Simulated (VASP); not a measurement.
Input of a VASP 6.6.1 run:

INCAR

```
ALGO = Normal ; EDIFF = 1E-6
ENCUT = 520 ; GGA = PS
ISIF = 2 ; ISMEAR = 0
LASPH = T ; LCHARG = F
LREAL = F ; LWAVE = F
NBANDS = 27 ; NELM = 100
PREC = Accurate ; SIGMA = 0.1
```

KPOINTS

```
k-points
0
Gamma
  9 9 2
```

Contents of POSCAR:

```
Re2C
1.0
    2.8557741595      0.0000000000      0.0000000000
   -1.4278870797      2.4731729696      0.0000000000
    0.0000000000      0.0000000000      9.8628597200
Re C
4 2
Direct
    0.3333333300      0.6666666700      0.6083498100
    0.6666666700      0.3333333300      0.1083498100
    0.6666666700      0.3333333300      0.3916501900
    0.3333333300      0.6666666700      0.8916501900
    0.3333333300      0.6666666700      0.2500000000
    0.6666666700      0.3333333300      0.7500000000
```

Potentials or basis: VASP PAW PBE potentials, release 64 (Re, C).

Command:

```console
$ cat potpaw_PBE.64/Re/POTCAR potpaw_PBE.64/C/POTCAR > POTCAR
$ mpirun -np 1 vasp_std > vasp.out
```

(1) Predict the pressure.

(2) Estimate the largest force.

(3) Estimate the band gap on the k mesh.

## Answers

(1) -6.2 GPa.

(2) 0.206 eV/Å.

(3) none (metal or under the smearing width).

Caveat: the PAW data sets were made with another functional, which shifts forces and pressure a little.

The PBEsol single point behind this (6 atoms in its input) needed 42 s (wall time) on one MPI rank of Intel Xeon 6975P-C (Granite Rapids). The host was shared with other jobs.
